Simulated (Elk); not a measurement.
# ZrSi: Kohn–Sham core eigenvalues

```
Zr Si
1.0
     1.88569   -4.97360    0.00000
     1.88569    4.97360    0.00000
     0.00000    0.00000    3.75684
Zr Si
2 2
Direct
  0.64515 0.35485 0.75000
  0.35485 0.64515 0.25000
  0.92185 0.07815 0.75000
  0.07815 0.92185 0.25000
```

Atoms are numbered in the order listed.

Structure from Materials Project entry mp-11322 (possibly hypothetical), not relaxed further.

Method: Elk 11.2.3 with local patches, DFT, PBE, all-electron APW+lo, Dirac cores, scalar-relativistic bands.

The runs use a Γ-centred 8×8×8 k mesh, Fermi–Dirac smearing of 0.0544 eV, R·Kmax = 8 on the mean sphere radius, lmax = 10, no spin polarisation; Elk's stock basis has no local orbital for empty d or f shells, so empty levels can lie too high; no run of a second program bears this one out, and levels, gaps and moments can depend on Elk's basis and start.

Levels are Kohn–Sham eigenvalues in eV below the Fermi level. Cores are solved by the Dirac equation on point nuclei, without Breit or QED terms; the bands are scalar-relativistic. These are initial-state values: measured binding energies are usually larger (except deep s levels of the heaviest atoms), while splittings and shifts carry over better.

Zr1 (sphere radius 2.50 bohr, 37.77 e inside): 1s 17811.6, 2s 2462.5, 2p1/2 2253.7, 2p3/2 2167.8, 3s 398.73, 3p1/2 320.97, 3p3/2 307.30, 3d3/2 170.27, 3d5/2 167.77

Task: List the core levels of Si3.

Result: 1s 1780.16, 2s 134.09, 2p1/2 90.56, 2p3/2 89.91.

Task: What are the spin–orbit splittings of the core shells of Si3?

Result: 2p 0.65 eV.

Timing: the Elk run behind this (4 atoms in its input) took 1.9 min of wall time on one thread (processor not recorded).
